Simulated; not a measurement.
SnS:

```
Sn S
1.0
     0.00000    3.26514    3.26514
     3.26514    0.00000    3.26514
     3.26514    3.26514    0.00000
Sn S
1 1
Cartesian
  0.0000 0.0000 0.0000
  1.6326 1.6326 1.6326
```

Measurements of this composition are mostly on another form, of space group No. 62.

Base run:

| Quantity | Value |
| --- | --- |
| Program | unnamed code |
| Functional | HSEsol |
| Potentials or basis | built-in PAW |
| Cutoff | 420 eV (not typed: the program's choice for these potentials) |
| k mesh | 4 × 4 × 4 |
| Occupations | fermi-dirac, width 0.05 eV |
| Spin | no spin polarisation |

Its results: band gap on the k mesh 0.48 eV, indirect (least direct gap 1.12 eV); pressure -1.9 GPa.

Q: After a change of settings the same cell gave: band gap on the k mesh 1.18 eV, indirect (least direct gap 1.84 eV); pressure -0.7 GPa. Which change was it?
A. functional from HSEsol to r2SCANh; cutoff from 420 eV (not typed: the program's choice for these potentials) to 500 eV (not typed: the program's choice for these potentials)
B. functional from HSEsol to PBE0
C. functional from HSEsol to B3LYP
D. functional from HSEsol to r2SCAN50; cutoff from 420 eV (not typed: the program's choice for these potentials) to 500 eV (not typed: the program's choice for these potentials)

A: B.

Caveats: spin-orbit coupling is left out, which moves the levels of the heavy elements; the PAW data sets come from PBE, with cores solved anew for the run's functional, which leaves a small shift of forces and pressure; the thresholds are loose for stress.

Time and hardware: 10 timed runs behind this (inputs of 2 atoms) took 39 s to 1.8 min of wall time each (median 43 s), on 2 threads of AMD EPYC 7R13 (Zen 3) or Arm Neoverse V1, plus one NVIDIA H100 GPU for 9 of the runs. Among them: PBE0 band structure, 40 s on one NVIDIA H100 GPU, with 2 threads; r2SCANh band structure, 63 s on one NVIDIA H100 GPU, with 2 threads. Each time covers all that its run computed. The hosts were shared, so the times are rough. The program was a development build.
